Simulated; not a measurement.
YHg: how the free axis answers a strain

YHg, Pm-3m, a = 3.727 Å. The structure is a COD entry; whether it is the stable form wasn't checked. The program: PBE, PAW, 420 eV, Γ-centred 12×12×12 mesh on 2 atoms, Gaussian smearing 0.10 eV; no spin polarisation. Series: biaxial strain in the a-b plane, c and atoms relaxed; x is the strain in per cent. y is the change of c in per cent of 3.727 Å.

```
x (%) y (%)
 -6.0      ?
 -4.0   5.53
 -2.0   2.59
  0.0   0.00
  2.0  -2.27
  4.0  -4.32
  6.0  -6.18
```

Fit y = c1 x + c2 x² to the other rows, say what c1 measures, and predict the missing y.

Least squares on the rows shown. y = −1.234 x + 0.03519 x². With no stress along c, c1 = −2C12/C11 = -1.234. At x = -6.0 the fit asked for gives 8.67 %. The run gave 9.37 %, so the fit is 0.70 % too low, 4.5 % of the span of the series, against an rms of 0.04 % on the fitted rows. The row lies outside the fitted range. With a term in x³ added, a fit to the same known rows predicts 8.91 %, which recovers part of the miss; the known rows don't hold the rest.

Spin–orbit coupling is left out, which can shift energies with elements as heavy as these.

Wall-clock times with 2 atoms in the input, where recorded: PBE single point, 4 s; PBE cell relaxation (6 runs), 22 to 33 s each. They ran on one thread (processor not recorded). This isn't a like-for-like benchmark. The program was a development build.
